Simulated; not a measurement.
**Structures of Ti₆O: which is lowest?**

Plane-wave DFT with scalar-relativistic PAW potentials, cutoff 420 eV, Γ-centred meshes chosen by cell and gap, Gaussian smearing with energies taken to zero width. Every cell was relaxed (cell and atoms) in a run of its own, within the symmetry of its start. Functional: PBE.

Relaxed structures (starts from databases or built by putting these elements on another compound's sites):
A. P-31c, 14 atoms in the computed cell, a = 5.115 Å, c = 9.488 Å; sites (symmetry × multiplicity) Ti 1 × 12, O 3.2 × 2; start: database
B. P-31m, 7 atoms in the computed cell, a = 5.114 Å, c = 4.749 Å; sites (symmetry × multiplicity) Ti ..m × 6, O -3.m × 1; start: database

Question: Rank them by energy. Could pressure change the order?

Answer:
| structure | group | E − E(lowest) (meV/atom) | V (Å³/atom) | gap on mesh (eV) |
| --- | --- | --- | --- | --- |
| A | P-31c | 0.0 | 15.36 | 0.00 |
| B | P-31m | 11.8 | 15.37 | 0.00 |

A is lowest, 12 meV/atom under B. The two lowest differ in volume by under 3 %, too little for a first-order estimate of what pressure does to that pair (other pairs aren't weighed here); with rigid cells even 3 % in favour of the higher one would need about 4 GPa. Other structures may lie lower than all of these, and vibrations aren't counted.

Spin polarisation was left out, and a magnetic state may lie lower.

Run times: of two timed runs behind this (PBE cell relaxation; inputs of 7 to 14 atoms), the shorter took 3.8 min of wall time and the longer 6.4 min, on one thread of Intel Xeon Platinum 8259CL (Skylake/Cascade Lake). Launch command: `dft run input.yaml --threads 1 --pin off --max-ram 2560MiB --backend cpu --events-out ev --progress --plain --runs-dir out`. The hosts were shared with other jobs. The program was a development build.
